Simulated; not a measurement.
Structure: K₃Sb (started from an entry of an open crystallographic database), at its r2SCAN minimum. Space group Fm-3m (No. 225), cubic; conventional cell a = 8.449 Å, 37.70 Å³ an atom. Around K lie 8 K at 3.66 Å and 6 Sb at 4.22 Å; around K lie 4 Sb at 3.66 Å and 4 K at 3.66 Å; around Sb lie 14 K at 3.66–4.22 Å.

```
K Sb
1.0
     0.00000    4.22474    4.22474
     4.22474    0.00000    4.22474
     4.22474    4.22474    0.00000
K Sb
3 1
Direct
  0.50000 0.50000 0.50000
  0.75000 0.75000 0.75000
  0.25000 0.25000 0.25000
  0.00000 0.00000 0.00000
```

The questions ask for values computed with a plane-wave code on this geometry. Calculated for a static, non-magnetic cell.

Question: What gap does r2SCAN give, and where are the band edges?

Answer: The r2SCAN gap is direct at Γ: 1.34 eV.

Question: How does the gap change from r2SCAN to PBE (6×6×6)?

Answer: PBE gives a direct gap of 0.81 eV at Γ. The gap differs by -0.53 eV from r2SCAN's.

Question: How does the gap change from r2SCAN to DDH-PBE0 (4×4×4)?

Answer: The DDH-PBE0 gap is direct at Γ: 1.42 eV. The share of exact exchange is 0.138. The gap differs by +0.08 eV from r2SCAN's.

Question: Roughly how does the cost of the PBE+SOC run (6×6×6) compare with r2SCAN's (6×6×6)?

Answer: About 2.2 times as much (30 core-seconds against 15 core-seconds, on 2 threads of Intel(R) Xeon(R) Platinum 8375C CPU @ 2.90GHz (Ice Lake), on a shared host).

Question: How strongly does the crystal screen a field with clamped ions (PBE)?

Answer: ε∞: 7.24 in all directions. Born charges, averaged over directions: K +0.80 to +1.27, Sb -2.88 e.

Only the levels marked +SOC include spin-orbit coupling.

The meshes of the hybrids are coarse, so their gaps aren't converged to the digits shown.
